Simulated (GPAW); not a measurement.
Runs of GPAW 26.7.0 on Sb. The structure is cubic, space group Fm-3m (No. 225). The conventional cell has a = 4.742 Å, b = 4.742 Å, c = 4.742 Å, α = 90.00°, β = 90.00°, γ = 90.00°. Around Sb (site symmetry m-3m) lie 12 Sb at 3.35 Å. This isn't the form of Sb at room conditions, which is rhombohedral.

```tsv
level	potentials or basis	gap on the mesh (eV)	pressure (GPa)	relaxed volume (Å³/atom)
LDA	the program's PAW data sets (release 1.2.1) made for this functional, pw	none	0.0	25.83
r2SCAN	GPAW PAW data sets (gpaw-data 1.2.1), pw	none	0.0	(a)
RPBE	the program's PAW data sets (release 1.2.1) made for this functional, pw	none	0.1	(b)
PW91	PAW data sets generated in the run's folder for this functional, pw	none	0.0	27.65
revPBE	the program's PAW data sets (release 1.2.1) made for this functional, pw	none	0.1	27.96
```

Alike in all rows: task relaxation of cell and atoms; no spin polarisation; cell relaxed; k mesh 8 × 8 × 8; cutoff (eV) 600; smearing fermi-dirac 0.05 eV.

Q: Fill in the values left out.

A: (a) 27.40; (b) 28.13.

Caveats: the real-space grid changes only in steps as the cell moves; the PAW data sets were made with another functional, which shifts forces and pressure a little (some runs).

A k mesh can miss the band edges, and the runs leave out spin-orbit coupling on Sb.

A gap of «none» marks a metal or a gap under the smearing width.

Wall time of the runs: LDA cell relaxation, 26 s; RPBE cell relaxation, 28 s; revPBE cell relaxation, 28 s; PW91 cell relaxation, 33 s; r2SCAN cell relaxation, 2.2 min. They ran on one thread of Arm Neoverse N1. This isn't a like-for-like benchmark. The hosts were shared with other jobs, which can slow a run.
